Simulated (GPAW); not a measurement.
Runs of GPAW 26.7.0 on TaS2. The structure is hexagonal, space group P6_3/mmc (No. 194). The conventional cell has a = 3.339 Å, b = 3.339 Å, c = 12.551 Å, α = 90.00°, β = 90.00°, γ = 120.00°. Ta (site symmetry -6m2) is surrounded by 6 S at 2.47 Å. S (site symmetry 3m) has 3 Ta at 2.47 Å as nearest neighbours. The cell is a database's computed one.

```csv
task,level,potentials or basis,spin,cell,k mesh,eigensolver,maxiter,band path,band points,spin axis theta (degrees),other keys,mesh quality,gap on the mesh (eV),pressure (GPa),largest force (eV/Å)
band structure,OLYP,"PAW data sets generated in the run's folder for this functional, pw","SOC, no magnetisation",as given,6 × 6 × 2,davidson,150,"GMKGALHA,LM,KH",100,90,-,coarse,-,(a),(b)
relaxation of cell and atoms,RPBE+D3,"the program's PAW data sets (release 1.2.1) made for this functional, pw",off,relaxed,6 × 6 × 2,-,150,-,-,-,-,coarse,none,0.1,0.04
band structure,AM05,"PAW data sets generated in the run's folder for this functional, pw","SOC, no magnetisation",as given,6 × 6 × 2,-,150,"GMKGALHA,LM,KH",60,0,-,coarse,-,-2.5,0.06
single point,PBE,"GPAW PAW data sets (gpaw-data 1.2.1), pw",off,as given,7 × 7 × 2,-,75,-,-,-,"several, not listed",not flagged,none,1.7,0.25
band structure,PBEsol,"PAW data sets generated in the run's folder for this functional, pw","SOC, no magnetisation",as given,6 × 6 × 2,-,150,"GMKGALHA,LM,KH",100,90,-,coarse,-,-2.5,0.03
```

Alike in all rows: cutoff (eV) 600; smearing fermi-dirac 0.05 eV.

Q: Fill in the values left out.

A: (a) 1.9; (b) 0.05.

Caveats: some runs use coarse meshes; this functional lacks dispersion, which binds the layers, so the pressure and a relaxed spacing across them are unreliable (some runs); spin-orbit coupling was added after a scalar SCF, so levels and gaps hold it while energy, forces, pressure and moments don't (some runs); this program's spin-orbit splittings come out too wide for heavy elements (some runs); the real-space grid changes only in steps as the cell moves (some runs).

A k mesh can miss the band edges, and rows without SOC leave out spin-orbit coupling on Ta.

A gap of «none» marks a metal or a gap under the smearing width.

Wall-clock times with 6 atoms in the input: PBE single point, 59 s; AM05 band structure, 3.7 min; OLYP band structure, 4.7 min; PBEsol band structure, 5.5 min; RPBE+D3 cell relaxation, 14 min. They ran on one thread of Arm Neoverse V1. The times give a sense of scale, and aren't a controlled comparison. The hosts were shared with other jobs.
